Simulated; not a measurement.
TiRh₃, a database entry at a rescaled volume

```yaml
crystal:
  lattice:
    - [3.83786, 0.00000, 0.00000]
    - [0.00000, 3.83786, 0.00000]
    - [0.00000, 0.00000, 3.83786]
  atoms:
    - { symbol: Ti, position: [0.00000, 0.00000, 0.00000] }
    - { symbol: Rh, position: [0.00000, 0.50000, 0.50000] }
    - { symbol: Rh, position: [0.50000, 0.00000, 0.50000] }
    - { symbol: Rh, position: [0.50000, 0.50000, 0.00000] }
```

Method: PBE, no spin polarisation; PAW, plane waves to 420 eV, 9×9×9 Γ-centred mesh, fermi-dirac occupations (width 0.1 eV), atoms fixed.

**Electronic structure.** It is a metal, with about 3.9 states/eV a cell as the mean within 0.25 eV of the Fermi level, mostly Rh d (61 %) and Ti d (22 %).
**Stress.** The pressure is 2.1 GPa (compression positive), so with the atoms held at these fractions the cell would first expand.
**Formation energy.** -0.63 eV an atom against the elements' usual phases (free molecules for gases, crystals otherwise, with no correction for O₂ or N₂), so it is bound against them; other compounds may still compete. Relaxing would lower it.
**Charges.** Bader charges in e: Ti +1.46, Rh -0.49. In the mean Ti gives up most and Rh takes most.

Origin: a database entry at a rescaled volume.

Cost: the run behind this (4 atoms in its input) took 24 s of wall time on one thread (processor not recorded). The program was a development build.
